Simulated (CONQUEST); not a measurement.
Runs of CONQUEST 1.3 on TaRu. It takes space group Pm-3m (No. 221, cubic). The conventional cell has a = 3.187 Å, b = 3.187 Å, c = 3.187 Å, α = 90.00°, β = 90.00°, γ = 90.00°. Ta (site symmetry m-3m) has 8 Ru at 2.76 Å as nearest neighbours. Ru (site symmetry m-3m) has 8 Ta at 2.76 Å as nearest neighbours. 

```csv
task,level,potentials or basis,spin,cell,k mesh,smearing,other keys,gap on the mesh (eV),pressure (GPa)
single point,OLYP,"PseudoDojo NC LDA, SZ, grid cutoff 250 Ha",off,volume scaled by 1.15,8 × 8 × 8,methfessel-paxton of order 1 0.2 eV,SC.LinearMixingFactor = 0.1,none,-29.2
single point,SOGGA,"PseudoDojo NC PBEsol, SZP, grid cutoff 200 Ha",off,as given,8 × 8 × 8,methfessel-paxton of order 1 0.1 eV,SC.LateStageReset = 10,none,-5.0
density of states,PBEsol,"PseudoDojo NC PBEsol, SZ, grid cutoff 80 Ha",off,"atoms moved at random, drawn with an rms of 0.15 Å",7 × 7 × 7,fermi-dirac 0.027 eV,-,none,-
single point,BP86,"PseudoDojo NC PBE, DZP, grid cutoff 120 Ha","collinear, ferromagnetic start",as given,6 × 6 × 6,fermi-dirac 0.1 eV,-,none,(a)
```

Task: Estimate the missing entries.

Result: (a) -0.3.

Caveats: the basis of atomic orbitals isn't converged, which shifts pressures, moduli and gaps; the potentials were made for another functional, which shifts forces and pressure (some runs); the atomic basis is small (some runs).

A k mesh can miss the band edges, and the runs leave out spin-orbit coupling on Ru, Ta.

A gap of «none» marks a metal or a gap under the smearing width.

Timing: 4 timed runs behind this took 18 s to 1.9 min of wall time each, on one thread of AMD EPYC 9R45 (Zen 5). Among them: OLYP single point, 39 s; SOGGA single point, 63 s; BP86 single point, 1.9 min. Launch command of the longest: `Conquest`. This isn't a like-for-like benchmark. The hosts were shared, so the times are rough.
